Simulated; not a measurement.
The guess for Ca3SnO was made by a generator: random cell by space group and Wyckoff sites (Cmmm, No. 65). Lengths were set from tabulated atomic sizes, so they are only a guess.

Space group Cmmm (No. 65). a = 5.582 Å, b = 6.867 Å, c = 5.572 Å, α = 90.00°, β = 90.00°, γ = 90.00°
| atom | site | symmetry | x | y | z |
| --- | --- | --- | --- | --- | --- |
| Ca | 4j | m2m | 0.5000 | 0.8052 | 0.5000 |
| Ca | 2b | mmm | 0.5000 | 0.0000 | 0.0000 |
| Sn | 2a | mmm | 0.0000 | 0.0000 | 0.0000 |
| O | 2d | mmm | 0.0000 | 0.0000 | 0.5000 |

Level of theory: DFT PBE, scalar-relativistic, plane waves, PAW. Cutoff 420 eV, Gaussian smearing, Γ-centred meshes. Cell and atoms relax first on a coarse mesh and then on a finer one. In between, the cell is made exact in the group found at 0.06 Å. In metals the finer mesh still leaves noise of several meV/atom or more. The steps can't lower the symmetry of their start. No spin polarisation.

A guess keeps its type if space group and coordination stay and the shape of the cell changes little (axis ratios within about 15 %, angles within 6°); the volume may change.

Problem. Will the relaxed cell still be of the starting type?

Solution. It keeps its type. The symmetry stays Cmmm (No. 65). The volume per atom grows by 55.7 %, from 21.4 to 33.2 Å³. The shortest distance goes from 2.10 Å (Ca–O) to 1.99 Å (Ca–O). Counting neighbours within 15 % of an atom's shortest distance, the start has Ca 1/6, O 2, Sn 4 and the end Ca 1/6, O 2, Sn 4.

The last run used an 8×8×6 mesh (in the run's order of axes) for its 5-atom cell and Gaussian smearing of 0.10 eV. Symmetry constrained the relaxation, so the result can be a saddle point. Another cell of Ca3SnO relaxed alike, in Pm-3m (a cell as deposited in COD), lies 1.04 eV/atom lower, so this cell isn't the stable form at this level.

In counts of neighbours, a slash parts the counts of unlike sites.

Wall time of the runs with 5 atoms in the input, where recorded: PBE single point, 1.9 s; PBE cell relaxation (3 runs), 14 to 70 s each. They ran on one thread of Intel Xeon 6975P-C (Granite Rapids). Launch command: `dft run input.yaml --threads 1 --pin off --max-ram 2560MiB --backend cpu --events-out ev --progress --plain --runs-dir out`. This isn't a like-for-like benchmark. The hosts were shared with other jobs. The program was a development build.
